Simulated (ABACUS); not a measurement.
Input of an ABACUS 3.10.1 run:

The input run_abacus.py:

```python
"""ABACUS run from a structure file: ASE reads it, the script writes STRU, KPT and INPUT."""
import re
import subprocess
from ase.io import read
from ase.units import Bohr

atoms = read("BaO.cif")
atoms = atoms[(-atoms.numbers).argsort(kind="stable")]  # ABACUS lists atoms element by element
pseudo = {'Ba': 'Ba_ONCV_PBE-1.2.upf', 'O': 'O_ONCV_PBE-1.2.upf'}
orbital = {}
magmoms = None
kmesh = [5, 5, 5]
params = {
    'suffix': 'BaO',
    'calculation': 'scf',
    'basis_type': 'pw',
    'pseudo_dir': './',
    'symmetry': 1,
    'dft_functional': 'MGGA_X_R2SCAN+MGGA_C_R2SCAN',
    'ecutwfc': 97,
    'pseudo_rcut': 10,
    'nspin': 1,
    'nbands': 18,
    'ks_solver': 'dav',
    'smearing_method': 'fd',
    'smearing_sigma': 0.00367493,
    'scf_thr': 1e-08,
    'scf_nmax': 100,
    'mixing_type': 'broyden',
    'mixing_beta': 0.7,
    'cal_force': 1,
    'cal_stress': 1,
    'mixing_tau': 1,
    'out_chg': 1,
    'kpar': 4,
}

symbols = atoms.get_chemical_symbols()
elements = list(dict.fromkeys(symbols))
lines = ["ATOMIC_SPECIES"] + [f"{e} {atoms.get_masses()[symbols.index(e)]:.4f} {pseudo[e]}" for e in elements]
if orbital:
    lines += ["", "NUMERICAL_ORBITAL"] + [orbital[e] for e in elements]
lines += ["", "LATTICE_CONSTANT", f"{1 / Bohr:.10f}", "", "LATTICE_VECTORS"]
lines += [" ".join(f"{x:.10f}" for x in v) for v in atoms.cell]
lines += ["", "ATOMIC_POSITIONS", "Direct"]
for e in elements:
    lines += ["", e, "0.0", str(symbols.count(e))]
    for i, p in enumerate(atoms.get_scaled_positions(wrap=False)):
        if symbols[i] == e:
            mag = "" if magmoms is None else " mag " + " ".join(str(x) for x in (magmoms[i] if isinstance(magmoms[i], list) else [magmoms[i]]))
            lines.append(" ".join(f"{x:.10f}" for x in p) + " 1 1 1" + mag)
open("STRU", "w").write("\n".join(lines) + "\n")
open("KPT", "w").write("K_POINTS\n0\nGamma\n%d %d %d 0 0 0\n" % tuple(kmesh))
open("INPUT", "w").write("INPUT_PARAMETERS\n" + "".join(f"{k:<20s}{v}\n" for k, v in params.items()))

done = subprocess.run(['mpirun', '-np', '4', 'abacus'])
if done.returncode:
    raise SystemExit(done.returncode)
log = open("OUT.BaO/running_scf.log").read()
print("final energy (eV):", re.findall(r"FINAL_ETOT_IS (\S+)", log))
```

BaO.cif

```cif
data_BaO
_cell_length_a 3.88908730
_cell_length_b 3.88908730
_cell_length_c 3.88908730
_cell_angle_alpha 60.00000000
_cell_angle_beta 60.00000000
_cell_angle_gamma 60.00000000
_space_group_name_H-M_alt 'P1'
_space_group_name_Hall 'P 1'
_space_group_IT_number 1
loop_
_space_group_symop_operation_xyz
'x,y,z'
loop_
_atom_site_label
_atom_site_type_symbol
_atom_site_symmetry_multiplicity
_atom_site_Wyckoff_symbol
_atom_site_fract_x
_atom_site_fract_y
_atom_site_fract_z
_atom_site_occupancy
Ba1 Ba 1 a 0.0000000000 0.0000000000 0.0000000000 1
O1 O 1 a 0.5000000000 0.5000000000 0.5000000000 1
```

Potentials or basis: SG15 ONCV 1.2 PBE, plane waves.

Launch:

```sh
$ OMP_NUM_THREADS=1 python run_abacus.py > log
```

Task: Predict the band gap on the k mesh.

Result: 2.58 eV, indirect (least direct gap 2.79 eV).

Task: Predict the pressure.

Result: 1.8 GPa.

Caveat: the potentials were made for another functional, which shifts forces and pressure; spin-orbit coupling is left out, which moves the levels of the heavy elements; an odd mesh through Γ misses points on the zone boundary, where band edges often lie.

Cost: the r2SCAN band structure behind this (2 atoms in its input) took 15 s (wall time) on 4 MPI ranks of Intel Xeon 6975P-C (Granite Rapids). The host was shared with other jobs, which can slow a run.
